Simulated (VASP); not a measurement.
Crystal: InTe.

```
Te In
1.0
     0.00000    3.08000    3.08000
     3.08000    0.00000    3.08000
     3.08000    3.08000    0.00000
Te In
1 1
Cartesian
  3.0800 3.0800 3.0800
  0.0000 0.0000 0.0000
```

```yaml
Program: VASP 6.6.1
Task: relaxation of cell and atoms
Functional: PBE
Potentials_or_basis: VASP PAW PBE potentials, release 54 (Te, In_d)
Cutoff: 600 eV
k_mesh: 8 × 8 × 8
Occupations: fermi-dirac, width 0.05 eV
Spin: no spin polarisation
```

At the start: pressure 3.2 GPa; volume 29.22 Å³/atom.

How do energy, volume and symmetry change on relaxing?

Over 3 steps the energy falls by 17.4 meV/atom and the volume is 31.13 Å³/atom (+6.6 %); space group Fm-3m (No. 225, to 0.05 Å).

The path:
| step | energy change (eV) | largest force (eV/Å) | pressure (GPa) | volume (Å³) |
| --- | --- | --- | --- | --- |
| 1 | 0.0000 | 0.0000 | 3.19 | 58.44 |
| 2 | -0.0322 | 0.0000 | -0.69 | 63.50 |
| 3 | -0.0347 | 0.0000 | 0.03 | 62.27 |

Final structure:
```cif
data_structure
_symmetry_space_group_name_H-M 'P 1'
_symmetry_Int_Tables_number 1
_cell_length_a 4.4490
_cell_length_b 4.4490
_cell_length_c 4.4490
_cell_angle_alpha 60.000
_cell_angle_beta 60.000
_cell_angle_gamma 60.000
_cell_volume 62.27
loop_
_atom_site_label
_atom_site_type_symbol
_atom_site_fract_x
_atom_site_fract_y
_atom_site_fract_z
_atom_site_occupancy
Te1 Te 0.50000 0.50000 0.50000 1
In1 In 0.00000 0.00000 0.00000 1
```

Timing: the PBE cell relaxation behind this (2 atoms in its input) took 48 s of wall time on one MPI rank of Intel Xeon 6975P-C (Granite Rapids). Launch command: `mpirun -np 1 vasp_std > vasp.out`. The host was shared, so the time is rough.
